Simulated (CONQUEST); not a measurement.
The system is CdS (Greenockite).

```
Cd S
1.0
     4.15000    0.00000    0.00000
     0.00000    6.73700    0.00000
     0.00000    0.00000    7.18801
Cd S
4 4
Direct
  0.00000 0.50000 0.33333
  0.50000 0.50000 0.83333
  0.00000 0.00000 0.66667
  0.50000 0.00000 0.16667
  0.00000 0.87500 0.33333
  0.50000 0.87500 0.83333
  0.00000 0.37500 0.66667
  0.50000 0.37500 0.16667
```

* Program: CONQUEST 1.3
* Task: single point
* Functional: PBE
* Potentials or basis: PseudoDojo NC PBE, SZ, grid cutoff 120 Ha
* k mesh: 7 × 4 × 4
* Occupations: fermi-dirac, width 0.05 eV
* Spin: no spin polarisation

On this cell: pressure 9.5 GPa; largest force 0.128 eV/Å; band gap on the k mesh 0.54 eV.

The same run follows on a disturbed copy (atoms moved at random, drawn with an rms of 0.05 Å):

```
Cd S
1.0
     4.15000    0.00000    0.00000
     0.00000    6.73700    0.00000
     0.00000    0.00000    7.18801
Cd S
4 4
Direct
  0.00864 0.49822 0.32619
  0.50864 0.49822 0.82619
  0.49765 0.00239 0.16618
  0.99765 0.00239 0.66618
  0.00125 0.87277 0.33129
  0.50125 0.87277 0.83129
  0.00080 0.37511 0.66969
  0.50080 0.37511 0.16969
```

What changes?

The energy moves by +7.7 meV/atom; pressure 9.6 GPa; largest force 0.613 eV/Å; band gap on the k mesh 0.52 eV.

Forces on the atoms (eV/Å):
```
Cd  -0.287  0.005  0.483
Cd  -0.287  0.005  0.483
Cd   0.115 -0.359 -0.089
Cd   0.115 -0.359 -0.089
S   -0.125  0.225  0.118
S   -0.125  0.225  0.118
S    0.309  0.119 -0.516
S    0.309  0.119 -0.516
```

Stress tensor (GPa, compression positive):
```
10.66 -0.27 -0.77
-0.27 10.27  0.60
-0.77  0.60  7.90
```

Caveats: the atomic basis is small; the basis of atomic orbitals isn't converged, which shifts pressures, moduli and gaps; an odd mesh through Γ misses points on the zone boundary, where band edges often lie (some runs); the box holds several primitive cells, so bands are folded and the points are those of the box's own zone (some runs).

Cost: of two timed runs behind this (PBE single point), the shorter took 21 s of wall time and the longer 24 s, on one thread of AMD EPYC 7R43 (Zen 3) or Intel Xeon Platinum 8375C (Ice Lake). Launch command: `Conquest`. The hosts were shared with other jobs.
